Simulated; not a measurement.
Does relaxation matter for the field gradients of K2Te with Na replacing K?

Start: a supercell of K2Te (antifluorite type, Fm-3m) built from a Materials Project structure (computed, not necessarily an observed phase), with all atoms left at the host's positions.

Space group F-43m (No. 216); a = 16.3648 Å.

| site | Wyckoff | site symmetry | x | y | z |
| --- | --- | --- | --- | --- | --- |
| Na | 4d | -43m | 0.7500 | 0.7500 | 0.7500 |
| K2 | 24f | 2.mm | 0.0000 | 0.7500 | 0.0000 |
| K8 | 4c | -43m | 0.2500 | 0.2500 | 0.2500 |
| K9 | 4a | -43m | 0.5000 | 0.0000 | 0.5000 |
| K10 | 24g | 2.mm | 0.7500 | 0.0000 | 0.7500 |
| K16 | 4b | -43m | 0.0000 | 0.5000 | 0.0000 |
| Te17 | 16e | .3m | 0.3750 | 0.1250 | 0.3750 |
| Te20 | 16e | .3m | 0.8750 | 0.8750 | 0.6250 |

One atom of each set is listed; the run and its k-mesh use a cell of 24 atoms with edges of 11.57, 11.57, 11.57 Å.

Method: Kohn–Sham DFT, PBE, plane waves and PAW, scalar-relativistic, 420 eV cutoff, Γ-centred 2×2×2 k-points, Fermi–Dirac smearing 0.01 eV.

The largest force at the start is 0.23 eV/Å. Relaxing the ions at fixed cell moves them by 0.091 Å at most (atom 24, Te) and 0.039 Å rms.

```
site  moved (Å)                             first shell before                                        first shell after  V_zz before (10²¹ V/m²)  η before
  Na      0.000                  4 Te at 3.54 Å, 6 K at 4.09 Å                            4 Te at 3.45 Å, 6 K at 4.07 Å                     0.00         –
  K2      0.010                  4 Te at 3.54 Å, 6 K at 4.09 Å                  4 Te at 3.54–3.58 Å, 6 K at 4.08–4.10 Å                    0.033      0.24
 K10      0.020  4 Te at 3.54 Å, 5 K at 4.09 Å, 1 Na at 4.09 Å  4 Te at 3.50–3.55 Å, 1 Na at 4.07 Å, 5 K at 4.09–4.11 Å                    -0.10      0.57
Te17      0.002                                  8 K at 3.54 Å                                       8 K at 3.54–3.55 Å                   -0.019      0.00
Te20      0.091                  7 K at 3.54 Å, 1 Na at 3.54 Å                       1 Na at 3.45 Å, 7 K at 3.50–3.63 Å                     6.34      0.00
```

(1) What are V_zz and η after the relaxation?

Results:

(1) 

```json
{"site": "Na", "V_zz after": "0.00", "η after": "–", "change of V_zz": "0.00"}
{"site": "K2", "V_zz after": "0.16", "η after": "0.65", "change of V_zz": "+0.12"}
{"site": "K10", "V_zz after": "-0.22", "η after": "0.47", "change of V_zz": "-0.12"}
{"site": "Te17", "V_zz after": "-0.15", "η after": "0.00", "change of V_zz": "-0.13"}
{"site": "Te20", "V_zz after": "6.65", "η after": "0.00", "change of V_zz": "+0.31"}
```

The largest change of V_zz is on Te20, from 6.34 to 6.65. In per cent, |V_zz| changes by +5 on Te (all sites that start above 0.5). On K10 V_xx and V_yy change places (or their axes turn by over 50°), so the two values of η hide a larger change. Other sites without a gradient aren't listed.

The defect repeats with the cell of 24 atoms, so it feels its images: sites between two images don't show the values beside a lone defect, and zeros or small values of η there can come from the images' arrangement. Without spin–orbit coupling the gradients at and beside Te can be off by some per cent, at some sites by more.
Before: The neighbours have not yet relaxed around the defect (largest force 0.23 eV/Å), so a real crystal will differ.
After: The relaxation keeps the site symmetry -43m of the start, so the impurity can't leave its site; a start off the site could end lower.

Cost: of two timed runs behind this (inputs of 24 atoms), the shorter took 54 s of wall time and the longer 96 s, on one thread of Arm Neoverse V2. Launch command: `dft run input.yaml --threads 1 --pin off --max-ram 3072MiB --backend cpu --events-out ev --progress --plain --runs-dir out`. The machines were shared, so the times are rough. The program was a development build.
